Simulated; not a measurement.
**AlGaN2: strain energy, fitted**

AlGaN2, P3m1, a = 3.143 Å, c = 5.093 Å. The structure is a Materials Project entry; whether it is the stable form wasn't checked. The program: r2SCAN, PAW, 500 eV, Γ-centred 12×12×6 mesh on 4 atoms, Gaussian smearing 0.02 eV; no spin polarisation. Series: strain along c alone, the other axes held, atoms relaxed; x is the strain in per cent. y is the free energy over the unstrained cell, V0 = 10.895 Å³/atom.

| x (%) | y (meV/atom) |
| --- | --- |
| -6.0 | 50.42 |
| -4.0 | ? |
| -2.0 | 5.56 |
| 0.0 | 0.00 |
| 2.0 | 5.43 |
| 4.0 | 21.29 |
| 6.0 | 46.80 |

Problem. Fit y = c2 x² + c3 x³ to the other rows, turn c2 into a modulus, and predict the missing energy.

Solution. Least squares on the rows shown. y = 1.3517 x² − 0.0082489 x³. In eV per unit strain² c2 is 13.52; this is C33 with relaxed ions (E = ½ C33 V0 ε²): 2 × 13.52 × 160.2 / (10.895) = 398 GPa. At x = -4.0 the fit asked for gives 22.16 meV/atom. The run gave 22.37 meV/atom, so the fit is 0.21 meV/atom too low, within twice the rms miss on the fitted rows (0.11 meV/atom).

Run times: 14 of the runs behind this (inputs of 4 atoms) took 16 s to 3.1 min of wall time each (median 38 s), on one thread of Arm Neoverse V1 or Intel Xeon at 2.5 GHz (Skylake/Cascade Lake). The hosts were shared, and the program was a development build.
